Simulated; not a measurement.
**Ge on a Ti site in TiO2, calculated**

All numbers are calculated (PBE, no spin polarisation, no spin-orbit coupling; PAW set soft_2, 420 eV, k-mesh 2×2×2 shifted by half a step), not measured.

The relaxed host crystal (Kohn–Sham gap 2.12 eV):

```yaml
crystal:
  lattice:
    - [-1.89960, 1.89960, 4.84887]
    - [1.89960, -1.89960, 4.84887]
    - [1.89960, 1.89960, -4.84887]
  atoms:
    - { symbol: Ti, position: [0.00000, 0.00000, 0.00000] }
    - { symbol: Ti, position: [0.75000, 0.25000, 0.50000] }
    - { symbol: O, position: [0.95648, 0.45648, 0.50000] }
    - { symbol: O, position: [0.20648, 0.20648, 0.00000] }
    - { symbol: O, position: [0.54352, 0.04352, 0.50000] }
    - { symbol: O, position: [0.79352, 0.79352, 0.00000] }
```

Supercell of 30 atoms, rows of the matrix [[-1,0,-2],[0,-2,-1],[-1,1,1]] times the cell vectors; Ge on a Ti site at (0.000, 0.000, 0.000) in fractions of the cell above. Atoms are relaxed at the host's cell.

Distances from the Ge atom (Å), by shell of the perfect crystal:

```
shell      perfect crystal  relaxed, charge 0
  6 O  1.96 (1.95 to 2.00)               1.92
```

```tsv
charge	gap of the cell on the mesh (eV)	carriers
0	2.42	none in the bands
```

On this mesh the host's own supercell has a gap of 2.32 eV.

Formation energy of the neutral defect: 4.58 eV, taking atoms from and to the elements' standard states (no corrections for gases), so it belongs to those chemical potentials alone.

Caveats: semilocal functionals make gaps too small, which shifts levels too; small supercell, so energies and levels can be off by tenths of an eV; the atoms kept the symmetry of the start, so a distorted state could lie lower.

Germanium replaces titanium as an isovalent cation: in the neutral cell its four valence electrons take over the bonding role of titanium's, and no carriers appear in the bands. The surrounding oxygens move inward, from a mean of 1.96 to 1.92 Å, as expected for the smaller Ge(IV) ion, while the surrounding lattice probably limits the contraction.

The gap on the mesh rises from 2.32 to 2.42 eV. The conduction-band edge of TiO2 is mainly Ti 3d, and germanium has no empty d states there to replace those removed. This suggests that interrupting the titanium network slightly narrows the conduction band, although sampled gaps alone don't establish a wider fundamental gap.

The formation energy of 4.58 eV largely reflects titanium's greater affinity for oxygen: a strongly bound oxide cation is exchanged for one that gains less from oxidation. It is therefore no direct measure of local strain or of germanium's solubility, which would depend on equilibrium with competing oxides.

Cost: 4 of the runs behind this (inputs of 6 to 30 atoms) took 2.2 to 27 s of wall time each, on 8 threads of Arm Neoverse V2. Among them: PBE single point (30 atoms), 2.2 s; PBE cell relaxation (6 atoms), 9.9 s; PBE relaxation (30 atoms), 27 s. Launch command: `dft run input.yaml --threads 8 --pin off --max-ram 16384MiB --backend cpu --events-out ev --progress --plain --runs-dir out`. This isn't a like-for-like benchmark. The machines were shared, so the times are rough. The program was a development build.
